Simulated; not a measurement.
# ZrS: course of a relaxation

Computed with DFT r2SCAN, scalar-relativistic, plane waves, PAW. Run with 500 eV cutoff, 14×14×14 k-mesh, Gaussian smearing of 0.10 eV, no spin polarisation.

What was changed: relaxed at 3 GPa.

Input:

```yaml
crystal:
  lattice:
    - [0.0, 2.587659429, 2.587659429]
    - [2.587659429, 0.0, 2.587659429]
    - [2.587659429, 2.587659429, 0.0]
  atoms:
    - { symbol: Zr, position: [0.0, 0.0, 0.0] }
    - { symbol: S, position: [0.5, 0.5, 0.5] }
basis:
  ecutwfc: 500
kpoints:
  mp_grid: { grid: [14, 14, 14] }
hamiltonian:
  xc: r2scan
scf:
  occupations: { method: gaussian, width: 0.1 }
output:
  forces: true
  stress: true
  eigenvalues: true
relax:
  adjacent_minimum: "off"
  f_tol: 0.008
  max_steps: 50
  cell: { stress_tol: 0.08, p_target: 3.0 }
```

F is the free energy. Steps run on the plane waves of an earlier cell, but the last one, and at times one on the way, on a freshly chosen basis, so a repeated geometry can differ a little in energy. The relaxation lowers the enthalpy F + PV at the target pressure, so F itself can rise.

Steps:

```csv
step,F − F(1) (eV),largest force component (eV/Å),V (Å³/atom),P (GPa)
1,0.0000,0.000,17.327,4.23
2,-0.0088,0.000,17.548,2.27
3,-0.0061,0.000,17.465,2.99
4,-0.0062,0.000,17.465,2.99
```

Relaxed structure:

```cif
data_structure
_symmetry_space_group_name_H-M 'P 1'
_symmetry_Int_Tables_number 1
_cell_length_a 3.6692
_cell_length_b 3.6692
_cell_length_c 3.6692
_cell_angle_alpha 60.000
_cell_angle_beta 60.000
_cell_angle_gamma 60.000
_cell_volume 34.93
loop_
_atom_site_label
_atom_site_type_symbol
_atom_site_fract_x
_atom_site_fract_y
_atom_site_fract_z
_atom_site_occupancy
Zr1 Zr 0.00000 0.00000 0.00000 1
S1 S 0.50000 0.50000 0.50000 1
```

It takes space group Fm-3m (No. 225, cubic). Conventional cell: a = 5.189 Å, b = 5.189 Å, c = 5.189 Å, α = 90.00°, β = 90.00°, γ = 90.00°. Zr (site symmetry m-3m) has 6 S at 2.59 Å as nearest neighbours. S (site symmetry m-3m) has 6 Zr at 2.59 Å as nearest neighbours.

The run converged. The run took of the order of 24 core-seconds.